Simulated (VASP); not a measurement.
TaCo, 2 atoms in the cell. The typed cell holds 2 atoms: a = 3.068 Å, b = 3.068 Å, c = 3.068 Å, α = 90.00°, β = 90.00°, γ = 90.00°. The cell comes from a database or a generator and needn't be the stable form of this composition. The cell isn't the ideal one: atoms moved at random, drawn with an rms of 0.05 Å.

| Item | Value |
| --- | --- |
| Program | VASP 6.6.1 |
| Task | single point |
| Functional | PBE |
| Potentials or basis | VASP PAW PBE potentials, release 64 (Ta_pv, Co) |
| Cutoff | 520 eV |
| k mesh | 9 × 9 × 9 |
| Occupations | fermi-dirac, width 0.05 eV |
| Spin | collinear spin, ferromagnetic start |
| Starting moments | [0.0, 2.0] μB |
| Further INCAR settings | ALGO = Normal; EDIFF = 1e-07; NBANDS = 21 |

Potentials or basis: VASP PAW PBE potentials, release 64 (Ta_pv, Co).

The run is started by

```sh
$ cat potpaw_PBE.64/Ta_pv/POTCAR potpaw_PBE.64/Co/POTCAR > POTCAR
$ mpirun -np 1 vasp_std > vasp.out
```

Hardware: 1 thread of Intel(R) Xeon(R) Platinum 8559C (Emerald Rapids) (shared host).

Estimate the wall time of this run.

Run time: 3.8 min on 1 thread of Intel(R) Xeon(R) Platinum 8559C (Emerald Rapids), on a shared host, peak memory 0.42 GiB. Counts: scf iterations 18, k points 365.
